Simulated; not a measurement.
A plane-wave DFT run (scalar-relativistic PAW potentials unless the input names others): input and command.

```yaml
crystal:
  lattice:
    - [0.0, 3.4078785516, 3.4078785516]
    - [3.4078785516, 0.0, 3.4078785516]
    - [3.4078785516, 3.4078785516, 0.0]
  atoms:
    - { symbol: Ti, position: [0.125, 0.125, 0.125] }
    - { symbol: Ti, position: [0.625, 0.125, 0.125] }
    - { symbol: Ti, position: [0.125, 0.125, 0.625] }
    - { symbol: Ti, position: [0.125, 0.625, 0.125] }
    - { symbol: Co, position: [0.5, 0.5, 0.5], spin: 1.41 }
    - { symbol: Co, position: [0.75, 0.75, 0.75], spin: 1.41 }
kpoints:
  mp_grid: { grid: [10, 10, 10] }
hamiltonian:
  xc: pbesol
scf:
  occupations: { method: gaussian, width: 0.1 }
output:
  forces: true
  eigenvalues: true
  stress: true
magnetization:
  spin_polarized: true
```

```bash
dft run input.yaml --threads 1 --pin off --max-ram 2560MiB --backend cpu --events-out ev --progress --plain --runs-dir out
```

Abridged log:
```
Basis set: ecut = 420 eV, 1471 PW (Γ), exchange–correlation on 72×72×72 points (8 copies of the dense FFT grid, shifted against one another)
Bands: 51, of which v1, the nominal top of the filled ones, is band 41 counted from 1 (40 counted from 0)
Symmetry: 48 space group operations
k-points: 47 of 1000
SCF iter   1: F=—  HF=-20081.798729 eV  |F-HF|=—  |Δ(HF+E_count)|=         —  Δρ=1.14e-1 (↑5.32e-2 ↓1.14e-1) dr2=2.16e1  dr2_m=7.75e-1  M=3.045 μB ∫|m|=3.897 μB  β_m=0.30  ethr=3.10e-3  ⟨swp⟩=4.4  Hψ=15345  notcnv=0
Mixer restart at iter 1: flushing history
spin=Collinear: Kerker preconditioning applied to the charge; magnetization (m = ρ↑ − ρ↓) channel mixes plain (no charge-response kernel on spin).
SCF iter   2: F=—  HF=-20078.039829 eV  |F-HF|=—  |Δ(HF+E_count)|=    3.76e0  Δρ=3.03e-2 (↑3.03e-2 ↓2.65e-2) dr2=2.18e0  dr2_m=2.71e-1  M=2.781 μB ∫|m|=3.711 μB  β_m=0.32  ethr=3.10e-3  ⟨swp⟩=2.9  Hψ=10471  notcnv=0  defer=275
SCF iter   3: F=—  HF=-20077.859518 eV  |F-HF|=—  |Δ(HF+E_count)|=   1.80e-1  Δρ=1.69e-2 (↑1.69e-2 ↓1.41e-2) dr2=7.79e-1  dr2_m=1.02e-2  M=2.489 μB ∫|m|=3.445 μB  β_m=0.46  ethr=2.66e-3  ⟨swp⟩=2.1  Hψ=6057  notcnv=0  defer=279
SCF iter   4: F=—  HF=-20078.310645 eV  |F-HF|=—  |Δ(HF+E_count)|=   4.51e-1  Δρ=3.73e-2 (↑1.28e-2 ↓3.73e-2) dr2=5.14e-1  dr2_m=4.10e-1  M=1.884 μB ∫|m|=2.796 μB  β_m=0.12  ethr=9.50e-4  ⟨swp⟩=2.2  Hψ=6944  notcnv=0  defer=277
SCF iter   5: F=—  HF=-20078.445709 eV  |F-HF|=—  |Δ(HF+E_count)|=   1.35e-1  Δρ=1.55e-2 (↑1.37e-2 ↓1.55e-2) dr2=1.46e-1  dr2_m=1.22e-1  M=2.010 μB ∫|m|=2.881 μB  β_m=0.50  ethr=6.27e-4  ⟨swp⟩=2.1  Hψ=6412  notcnv=0  defer=272
SCF iter   6: F=—  HF=-20078.796480 eV  |F-HF|=—  |Δ(HF+E_count)|=   3.51e-1  Δρ=1.04e-2 (↑5.45e-3 ↓1.04e-2) dr2=3.50e-2  dr2_m=4.14e-2  M=1.520 μB ∫|m|=2.132 μB  β_m=0.60  ethr=1.79e-4  ⟨swp⟩=2.3  Hψ=8148  notcnv=0  defer=294
SCF iter   7: F=—  HF=-20078.839897 eV  |F-HF|=—  |Δ(HF+E_count)|=   4.34e-2  Δρ=1.83e-3 (↑1.83e-3 ↓1.29e-3) dr2=5.61e-4  dr2_m=1.60e-3  M=1.392 μB ∫|m|=1.872 μB  β_m=0.76  ethr=4.26e-5  ⟨swp⟩=2.2  Hψ=8405  notcnv=0  defer=295
SCF iter   8: F=—  HF=-20078.840199 eV  |F-HF|=—  |Δ(HF+E_count)|=   3.02e-4  Δρ=8.83e-4 (↑8.83e-4 ↓6.40e-4) dr2=6.36e-5  dr2_m=4.05e-4  M=1.383 μB ∫|m|=1.823 μB  β_m=0.88  ethr=6.85e-7  ⟨swp⟩=2.1  Hψ=7327  notcnv=0  defer=292
SCF iter   9: F=—  HF=-20078.840278 eV  |F-HF|=—  |Δ(HF+E_count)|=   7.90e-5  Δρ=2.83e-4 (↑2.83e-4 ↓2.13e-4) dr2=1.84e-4  dr2_m=1.47e-5  M=1.389 μB ∫|m|=1.802 μB  β_m=0.94  ethr=7.76e-8  ⟨swp⟩=2.3  Hψ=8248  notcnv=0  defer=292
SCF iter  10: F=—  HF=-20078.840323 eV  |F-HF|=—  |Δ(HF+E_count)|=   4.58e-5  Δρ=1.46e-4 (↑5.06e-5 ↓1.46e-4) dr2=1.45e-5  dr2_m=4.60e-6  M=1.396 μB ∫|m|=1.798 μB  β_m=0.97  ethr=7.76e-8  ⟨swp⟩=2.0  Hψ=6391  notcnv=0  defer=292
SCF iter  11: F=—  HF=-20078.840322 eV  |F-HF|=—  |Δ(HF+E_count)|=   9.23e-7  Δρ=1.14e-4 (↑1.07e-5 ↓1.14e-4) dr2=1.02e-5  dr2_m=2.64e-6  M=1.397 μB ∫|m|=1.797 μB  β_m=0.99  ethr=1.76e-8  ⟨swp⟩=2.0  Hψ=6343  notcnv=0  defer=292
SCF iter  12: F=—  HF=-20078.840323 eV  |F-HF|=—  |Δ(HF+E_count)|=   1.08e-6  Δρ=5.22e-5 (↑3.54e-6 ↓5.22e-5) dr2=2.03e-6  dr2_m=5.44e-7  M=1.398 μB ∫|m|=1.797 μB  β_m=0.79  ethr=1.25e-8  ⟨swp⟩=1.7  Hψ=5652  notcnv=0  defer=292
SCF iter  13: F=—  HF=-20078.840324 eV  |F-HF|=—  |Δ(HF+E_count)|=   1.16e-7  Δρ=9.96e-6 (↑6.11e-6 ↓9.96e-6) dr2=2.19e-8  dr2_m=4.61e-8  M=1.398 μB ∫|m|=1.797 μB  β_m=0.84  ethr=2.48e-9  ⟨swp⟩=1.9  Hψ=5766  notcnv=0  defer=292
SCF iter  14: F=—  HF=-20078.840324 eV  |F-HF|=—  |Δ(HF+E_count)|=   1.60e-9  Δρ=1.97e-6 (↑1.11e-6 ↓1.97e-6) dr2=6.32e-10  dr2_m=1.70e-9  M=1.398 μB ∫|m|=1.797 μB  β_m=0.91  ethr=2.67e-11  ⟨swp⟩=2.0  Hψ=6431  notcnv=0  defer=292
SCF iter  15: F=-20078.840324 eV  HF=-20078.840324 eV  |F-HF|=3.27e-11  |Δ(HF+E_count)|=  2.91e-11  Δρ=4.13e-7 (↑2.28e-7 ↓4.13e-7) dr2=4.20e-11  dr2_m=7.13e-11  M=1.398 μB ∫|m|=1.797 μB  ethr=1.00e-12  ⟨swp⟩=6.8  Hψ=14362  notcnv=0
SCF 1 converged in 15 iterations: F = -20078.840324 eV  dr2 = 4.20e-11
SCF converged after 15 iterations
Magnetization: 1.3985 μB (41.6992 up, 40.3008 down)
Absolute magnetization: 1.8212 μB (∫|ρ↑−ρ↓|, with the PAW one-centre terms)
Spin contamination: 0.1050 ħ² per cell (⟨S²⟩ above its minimum at these occupations)
Per-site moments (μB) at R_I (Å): [(0.03163659, 0.99401528), (0.03163659, 0.99401528), (0.03163659, 0.99401528), (0.03163659, 0.99401528), (0.69068547, 1.16558624), (0.69068547, 1.16558624)]
Free energy (F): -20078.840324 eV
Harris-Foulkes:  -20078.840324 eV  (|F-HF|=3.27e-11)
Internal energy: -20078.792824 eV  (E = F + TS)
E sigma→0 (E₀):  -20078.816574 eV
Entropy (-TS):   -0.047499 eV (-7.917 meV/atom)
Fermi energy:    16.363682 eV
--- Forces (eV/Å), atoms counted from 1 ---
  atom   1  Ti     0.00000000     0.00000000     0.00000000
  atom   2  Ti     0.00000000     0.00000000     0.00000000
  atom   3  Ti     0.00000000     0.00000000     0.00000000
  atom   4  Ti     0.00000000     0.00000000     0.00000000
  atom   5  Co     0.00000000     0.00000000     0.00000000
  atom   6  Co     0.00000000     0.00000000     0.00000000
--- Stress (GPa, compression-positive) ---
        9.541680       0.000000       0.000000
        0.000000       9.541680       0.000000
        0.000000       0.000000       9.541680
  P = ⅓ Tr σ = 9.5417 GPa (95.417 kbar)
```

Apart from outputs and empty bands, the input differs from a reference run on usual settings in hamiltonian.xc: "pbe" → "pbesol"; basis.ecutwfc: 420 → not typed. The reference, at the same geometry (not necessarily relaxed), gave pressure 16.85 GPa, largest force 0.000 eV/Å, no gap on the mesh. This run converged in 15 SCF iterations (reference: 16) with a total energy on another zero, pressure 9.54 GPa, largest force 0.000 eV/Å, no gap on the mesh.

The run took 24 s on 1 thread of Intel(R) Xeon(R) 6975P-C (Granite Rapids), with other jobs on the host, peak memory 0.64 GiB.